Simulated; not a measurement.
**CsKICl: an elastic constant from a strain scan**

Theory: DFT PBEsol, scalar-relativistic, plane waves, PAW. The runs took a 420 eV cutoff, a Γ-centred 6×6×4 mesh and Gaussian smearing (0.05 eV). No spin polarisation. Energies are free energies at this smearing, counted from the undisturbed cell; pressure is positive in compression.

The undisturbed cell (as given, not relaxed at this level; it stands at -0.7 GPa, and it needn't be the usual structure):

```
K Cs I Cl
1.0
     4.99111    0.00000    0.00000
     0.00000    4.99111    0.00000
     0.00000    0.00000    7.50942
K Cs I Cl
1 1 1 1
Direct
  0.00000 0.00000 0.00000
  0.50000 0.50000 0.50000
  0.50000 0.50000 0.00000
  0.00000 0.00000 0.50000
```

The cell is strained by ε times the Voigt pattern (0, 0, 0, 1, 0, 0) (xx, yy, zz, yz, xz, xy; engineering shear) with fractional coordinates fixed. The cell holds 4 atoms in V0 = 187.07 Å³. The stress column is τ = (1/V0) dE/dε, got from the stress tensor σ (compression positive) at each point as −det(1 + εP) σ : P(1 + εP)⁻¹, with P the pattern as a tensor.

```csv
ε,ΔE (meV/atom),τ (GPa)
-0.0875,3.538,-0.277
-0.0750,2.600,-0.237
-0.0500,1.156,-0.158
-0.0250,0.289,-0.079
0.0000,0.000,0.000
0.0250,0.289,0.079
0.0500,1.156,0.158
0.0750,2.600,0.237
0.0875,3.538,0.277
0.1000,?,?
```

Question: Which combination of elastic constants does this scan measure, and how large is it?

Answer: For small ε, τ = τ0 + Kε with K = pᵀCp, which for this pattern is C44 in the Cartesian frame shown. The parabola through τ at ε = -0.0250, 0 and 0.0250 has slope K = 3.2 GPa at zero. The energies per cell, E = NΔE, of the same two points give K = 2[E(ε₊)/ε₊ − E(ε₋)/ε₋]/[(ε₊ − ε₋)V0] = 3.2 GPa, in agreement. The start is under stress, which shifts K from the elastic constant by about the size of that stress.

Question: Predict the withheld row at ε = 0.1000 from the harmonic law, and compare.

Answer: ΔE = V0(τ0 ε + Kε²/2)/N = 4.624 meV/atom and τ = 0.32 GPa. The calculation gives 4.620 meV/atom and 0.32 GPa, a miss of 0.01 meV/atom at most, so the harmonic law still holds here.

Run times: 6 of the runs behind this (PBEsol single point; inputs of 4 atoms) took 8 to 12 s of wall time each (median 12 s), on one thread (processor not recorded). Launch command: `dft run input.yaml --threads 1 --pin off --max-ram 1228MiB --backend cpu --events-out ev --progress --plain --runs-dir out`. The program was a development build.
